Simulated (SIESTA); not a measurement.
**VO2 under changes of volume**

One of the cells (12.336 Å³/atom); the others are scaled copies at fixed shape and fractional positions:

```
CELL_PARAMETERS angstrom
2.51207 -1.53360 0.00000
2.51207 1.53360 0.00000
-1.55291 0.00000 4.80323
ATOMIC_POSITIONS crystal
V 0.00000 0.00000 0.00000
O 0.26167 0.26167 0.79892
O 0.73833 0.73833 0.20108
```

The cell comes from a database or a generator and needn't be the stable form of this composition.

| Property | Result |
| --- | --- |
| Program | SIESTA 5.4.2 |
| Functional | LDA |
| Potentials or basis | PseudoDojo 0.4 standard (LDA files) |
| Basis | DZP (energy shift 0.003 Ry; two zetas on semicore shells) |
| Grid cutoff | 800 Ry |
| Energy shift | 0.003 Ry |
| k mesh | 8 × 8 × 4 |
| Occupations | fermi-dirac, width 0.05 eV |
| Spin | collinear spin, ferromagnetic start |
| Starting moments | [2.0, 0.0, 0.0] μB |

```csv
volume (Å³/atom),energy over the lowest point (meV/atom),pressure (GPa),largest force (eV/Å)
11.596,0.00,-4.0,0.680
11.843,9.37,-8.0,0.560
12.090,24.66,-11.7,0.633
12.336,45.23,-14.9,0.815
12.583,70.50,-17.8,1.034
12.830,?,?,?
13.077,133.17,-22.7,1.473
```

Q: What does the run at 12.830 Å³/atom give?

A: Energy over the lowest point 99.95 meV/atom; pressure -20.3 GPa; largest force 1.257 eV/Å.

Worked out: A Birch-Murnaghan fit of order 3 (a polynomial in V^(-2/3)) to the other rows has its minimum at 11.38 Å³/atom, just outside them, with B0 = V·E''(V) = 222 GPa and B' = 4.5 at fixed shape and positions, which overstates the stiffness. It gives 99.99 meV/atom at 12.830 Å³/atom, against the run's 99.95, and -dE/dV = -20.4 GPa, against -20.3.

Energies are extrapolated to zero smearing.

Caveats: the basis of atomic orbitals isn't converged, which shifts pressures, moduli and gaps; forces of over 1 eV/Å show positions far from the minimum, so gaps and moduli don't describe the material at rest (some runs).

Cost: 7 timed runs behind this (LDA single point; inputs of 3 atoms) took 2.1 to 3.6 min of wall time each (median 2.8 min), on one thread of AMD EPYC 7R43 (Zen 3). Launch command of the longest: `siesta < VO2.fdf > VO2.out 2>&1`. The hosts were shared with other jobs, which can slow a run.
